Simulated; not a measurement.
Gradients in Rb2CO3 at several cell volumes

Reference cell: an entry of the Crystallography Open Database (COD), its atoms then relaxed with PBE in this cell.

Space group P2_1/c (No. 14); a = 5.8745, b = 10.1290, c = 7.3073 Å, β = 97.29°.

| site | Wyckoff | site symmetry | x | y | z |
| --- | --- | --- | --- | --- | --- |
| Rb1 | 4e | 1 | 0.2612 | 0.7705 | 0.5284 |
| Rb5 | 4e | 1 | 0.2414 | 0.4178 | 0.6966 |
| C | 4e | 1 | 0.2475 | 0.4173 | 0.2547 |
| O13 | 4e | 1 | 0.0653 | 0.3484 | 0.2752 |
| O17 | 4e | 1 | 0.2619 | 0.5389 | 0.3135 |
| O21 | 4e | 1 | 0.4143 | 0.3650 | 0.1791 |

One atom of each set is listed.

All values are calculated (DFT, PBE, plane waves and PAW, scalar-relativistic, 420 eV cutoff, Γ-centred 4×2×3 k-points, Fermi–Dirac smearing 0.02 eV), not measured.

The cell is scaled uniformly, and the ions relax again at each size. Five of the sites with a gradient are followed.

```csv
V/V₀,Rb1 V_zz (η),Rb5 V_zz (η),C V_zz (η),O13 V_zz (η),O17 V_zz (η)
0.99,?,?,?,?,?
1.00,2.79 (0.72),6.14 (0.29),2.56 (0.04),-11.96 (0.96),-11.93 (0.98)
1.02,2.38 (0.80),6.10 (0.26),2.56 (0.04),-11.94 (0.97),-11.93 (0.99)
1.04,-1.97 (1.00),6.22 (0.23),2.56 (0.03),-11.94 (0.97),-11.93 (0.99)
```

Question: Fill in the row for V/V₀ = 0.99 (V_zz in 10²¹ V/m²).

Answer: Rb1: 2.98 (0.69), Rb5: 6.09 (0.32), C: 2.57 (0.04), O13: -11.97 (0.95), O17: -11.92 (0.98). Worked for O13: a power law through the other 3 rows, |V_zz| = 11.96 × (V/V₀)^-0.05, gives 11.96 at V/V₀ = 0.99, against 11.97 from the run (-0.0 %). Logarithmic slopes d ln|V_zz|/d ln V over the series, for the sites that change steadily: O13 -0.1. Point charges on a uniformly scaled lattice would give −1; atoms that shift within the cell as it changes, and charge that moves in the bonds, make the difference.

Without spin–orbit coupling (the program notes it for Rb) the gradients can shift by some per cent, and by up to a factor of two, as the program warns. On some sites the largest principal value moves to another axis along the series, and the sign of V_zz can flip with it.

Run times: 4 timed runs behind this (inputs of 24 atoms) needed 57 to 75 s of wall time each, on 4 threads of Arm Neoverse V1. Launch command: `dft run input.yaml --threads 4 --pin off --max-ram 8192MiB --backend cpu --events-out ev --progress --plain --runs-dir out`. The hosts were shared, so the times are rough. The program was a development build.
